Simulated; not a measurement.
# Energy ranking of HfB₂ structures

Computed with DFT PBE, scalar-relativistic, plane waves, PAW. All cells share a 420 eV cutoff and Γ-centred k meshes spaced at most 0.3 Å⁻¹ (0.19 for metals, 2π included).

These are static lattice energies at zero pressure. Larger cells and other orderings weren't all tried, so the list isn't exhaustive. The k mesh leaves about 4 meV/atom of noise in metals. Spin–orbit coupling is left out. No run is spin-polarised.

```tsv
#	started from	space group	atoms	V (Å³/atom)	ΔE (meV/atom)	gap on mesh (eV)
1	database cell	P6/mmm (No. 191)	3	10.0	0	0.00
2	3R molybdenite type, changed	R3m (No. 160)	3	11.0	516	0.00
3	cadmium chloride type, changed	R-3m (No. 166)	3	11.7	843	0.00
4	sites of a reported B2Ru cell	Pmmn (No. 59)	6	11.7	864	0.00
5	a random cell	I4/mmm (No. 139)	3	12.3	969	0.00
6	CaCl2 type, changed	Immm (No. 71)	3	13.3	1229	0.00
7	rutile type, changed	P4_2/mnm (No. 136)	6	14.3	1468	0.00
8	sites of a reported ZnCl2 cell, changed	I4/mmm (No. 139)	3	11.7	1526	0.00
```

The lowest structure: Space group P6/mmm (No. 191), hexagonal, a = 3.145 Å, c = 3.487 Å. Hf has 12 B at 2.52 Å; B is coordinated by 3 B at 1.82 Å. Its energy against the elements is -1.01 eV/atom. The zero of energy is the lowest elemental structures computed at the same level; no fitted shifts are applied.

```cif
data_structure
_symmetry_space_group_name_H-M 'P6/mmm'
_symmetry_Int_Tables_number 191
_cell_length_a 3.1451
_cell_length_b 3.1451
_cell_length_c 3.4873
_cell_angle_alpha 90.000
_cell_angle_beta 90.000
_cell_angle_gamma 120.000
_cell_volume 29.87
loop_
_atom_site_label
_atom_site_type_symbol
_atom_site_symmetry_multiplicity
_atom_site_Wyckoff_symbol
_atom_site_fract_x
_atom_site_fract_y
_atom_site_fract_z
_atom_site_occupancy
Hf1 Hf 1 a 0.00000 0.00000 0.00000 1
B1 B 2 d 0.33333 0.66667 0.50000 1
```

The second: Space group R3m (No. 160), trigonal, a = 3.130 Å, c = 11.617 Å. Around Hf lie 4 B at 2.29–2.40 Å and 6 B at 2.58–2.72 Å; B on Wyckoff site a (1 atom of the primitive cell) is coordinated by 3 B at 1.83 Å and 4 Hf at 2.29–2.40 Å; B on Wyckoff site a (1 atom of the primitive cell) is coordinated by 3 B at 1.83 Å.

Cost: 15 of the runs behind this (inputs of 2 to 12 atoms) needed 0.82 s to 6.1 min of wall time each (median 1.7 min), on 1 to 8 threads of various Arm Neoverse and Intel Xeon processors (where recorded). Launch command of the longest: `dft run input.yaml --threads 1 --pin off --max-ram 2560MiB --backend cpu --events-out ev --progress --plain --runs-dir out`. Some hosts were shared, and the program was a development build.
